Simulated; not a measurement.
Input and command of a calculation (plane waves; scalar-relativistic PAW potentials unless the input names others):

```yaml
crystal:
  lattice:
    - [3.551271334, -0.1712416449, 0.012014969]
    - [-0.1712416449, 3.6447718549, 0.0529822714]
    - [0.0174647033, 0.0770139027, 5.3551833545]
  atoms:
    - { symbol: Hf, position: [0.4645998599, 0.4434123558, 0.5029689868] }
    - { symbol: Hf, position: [-0.0632515095, -0.028528907, -0.0150186059] }
    - { symbol: O, position: [0.0283988193, 0.5661507865, 0.705267192] }
    - { symbol: O, position: [0.5148934331, 0.0332062908, 0.7799768097] }
    - { symbol: O, position: [0.497195129, -0.0545272066, 0.3411853886] }
    - { symbol: O, position: [0.0581642683, 0.5402866805, 0.1856202288] }
basis:
  ecutwfc: 420
kpoints:
  mp_grid: { grid: [6, 6, 6], kspacing: 0.3 }
hamiltonian:
  xc: pbe
scf:
  occupations: { method: gaussian, width: 0.05 }
  max_iter: 50
output:
  forces: true
  eigenvalues: true
  stress: true
```

```bash
dft run input.yaml --threads 2 --pin off --max-ram 5120MiB --backend cpu --events-out ev --progress --plain --runs-dir out
```

Task: Will this input run?

Result: The program refuses it, because of a mesh typed together with a spacing (kpoints.mp_grid.kspacing: not typed → 0.3). Without that key it is accepted.

Abridged log:
```
Error: invalid value for `kpoints.mp_grid.kspacing`: mutually exclusive with `grid` — set one or the other
```